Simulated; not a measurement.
Method: DFT PBE, scalar-relativistic, plane waves, PAW.

Levels along Γ–M–K–Γ–A–L–H–A | L–M | H–K, in eV from the Fermi level, sorted by energy at each point. Points in fractions of the primitive reciprocal vectors: Γ (0.000 0.000 0.000), M (0.500 0.000 0.000), K (0.333 0.333 0.000), A (0.000 0.000 0.500), L (0.500 0.000 0.500), H (0.333 0.333 0.500).
```
point  k (1/Å, with 2π)  band 43  band 44  band 45  band 46  band 47  band 48  band 49
    Γ             0.000    -1.47    -1.08     0.63     0.72     0.72     0.73     0.73
    -             0.236    -1.40    -1.06     0.44     0.46     0.62     0.84     0.85
    -             0.471    -1.33    -1.06    -0.22    -0.18     0.43     0.68     1.05
    -             0.707    -1.23    -1.10    -0.85    -0.75    -0.13     0.00     1.17
    -             0.943    -1.35    -1.32    -1.23    -1.17    -0.93    -0.87     1.40
    M             1.178    -1.61    -1.60    -1.46    -1.45    -0.75    -0.75     1.55
    -             1.314    -1.99    -1.96    -1.15    -1.09    -0.74    -0.69     1.40
    -             1.450    -2.17    -1.90    -0.94    -0.72    -0.72    -0.45     0.76
    -             1.586    -1.97    -1.72    -0.85    -0.72    -0.50    -0.10     0.11
    -             1.722    -1.67    -1.49    -0.80    -0.73    -0.71    -0.61     0.20
    K             1.859    -1.32    -1.32    -1.13    -1.13    -0.78    -0.72     0.38
    -             2.131    -1.06    -0.91    -0.89    -0.78    -0.34    -0.32     0.29
    -             2.403    -1.12    -0.73    -0.51    -0.40    -0.02     0.40     0.50
    -             2.675    -1.18    -0.94    -0.22     0.06     0.30     0.44     0.63
    -             2.947    -1.37    -1.02     0.41     0.42     0.56     0.73     0.86
    Γ             3.219    -1.47    -1.08     0.63     0.72     0.72     0.73     0.73
    -             3.253    -1.47    -1.09     0.64     0.72     0.72     0.73     0.73
    -             3.286    -1.47    -1.13     0.65     0.72     0.72     0.73     0.73
    -             3.320    -1.48    -1.19     0.66     0.72     0.72     0.73     0.73
    -             3.354    -1.46    -1.26     0.68     0.71     0.72     0.72     0.73
    A             3.387    -1.36    -1.36     0.70     0.70     0.72     0.72     0.72
    -             3.623    -1.23    -1.23     0.45     0.45     0.72     0.72     0.86
    -             3.859    -1.19    -1.19    -0.20    -0.20     0.54     0.54     1.13
    -             4.094    -1.17    -1.17    -0.79    -0.79    -0.07    -0.07     1.28
    -             4.330    -1.34    -1.34    -1.20    -1.20    -0.90    -0.90     1.50
    L             4.566    -1.61    -1.61    -1.45    -1.45    -0.75    -0.75     1.62
    -             4.702    -1.97    -1.97    -1.12    -1.12    -0.71    -0.71     1.47
    -             4.838    -2.03    -2.03    -0.88    -0.88    -0.54    -0.54     0.96
    -             4.974    -1.83    -1.83    -0.80    -0.80    -0.35    -0.35     0.49
    -             5.110    -1.58    -1.58    -0.78    -0.78    -0.64    -0.64     0.36
    H             5.246    -1.31    -1.31    -1.14    -1.14    -0.75    -0.75     0.38
    -             5.518    -1.00    -1.00    -0.83    -0.83    -0.30    -0.30     0.33
    -             5.790    -0.98    -0.98    -0.37    -0.37     0.07     0.07     0.65
    -             6.062    -1.04    -1.04    -0.11    -0.11     0.38     0.38     0.85
    -             6.334    -1.19    -1.19     0.41     0.41     0.65     0.65     0.89
    A             6.606    -1.36    -1.36     0.70     0.70     0.72     0.72     0.72
    L             6.606    -1.61    -1.61    -1.45    -1.45    -0.75    -0.75     1.62
    -             6.640    -1.61    -1.60    -1.45    -1.45    -0.75    -0.75     1.59
    -             6.674    -1.61    -1.60    -1.45    -1.45    -0.75    -0.75     1.57
    -             6.707    -1.61    -1.60    -1.45    -1.45    -0.75    -0.75     1.56
    -             6.741    -1.61    -1.60    -1.46    -1.45    -0.75    -0.75     1.55
    M             6.775    -1.61    -1.60    -1.46    -1.45    -0.75    -0.75     1.55
    H             6.775    -1.31    -1.31    -1.14    -1.14    -0.75    -0.75     0.38
    -             6.808    -1.31    -1.31    -1.14    -1.14    -0.76    -0.74     0.38
    -             6.842    -1.31    -1.31    -1.14    -1.14    -0.77    -0.73     0.38
    -             6.876    -1.31    -1.31    -1.14    -1.14    -0.77    -0.72     0.38
    -             6.909    -1.32    -1.32    -1.14    -1.14    -0.78    -0.72     0.38
    K             6.943    -1.32    -1.32    -1.13    -1.13    -0.78    -0.72     0.38
```

The cell has space group P6_3/mmc, 12 atoms and 94 electrons in the valence of the PAW potentials, and holds 3 elements, among them Al; it is relaxed at this level.

Cutoff 420 eV, k mesh 12×12×2. No spin polarisation.

Problem. Which material gives these bands?

Solution. Ti₃AlC₂, conventional cell a = 3.079 Å, b = 3.079 Å, c = 18.663 Å, α = 90.00°, β = 90.00°, γ = 120.00°. Other compounds weren't ruled out.

It was relaxed from a cell as deposited in COD.

Wall times with 12 atoms in the input, where recorded: PBE single point, 88 s; PBE cell relaxation, 1.8 min. They ran on one thread of Arm Neoverse V2. Launch command: `dft run input.yaml --threads 1 --pin off --max-ram 2560MiB --backend cpu --events-out ev --progress --plain --runs-dir out`. This isn't a like-for-like benchmark. The hosts were shared with other jobs. The program was a development build.
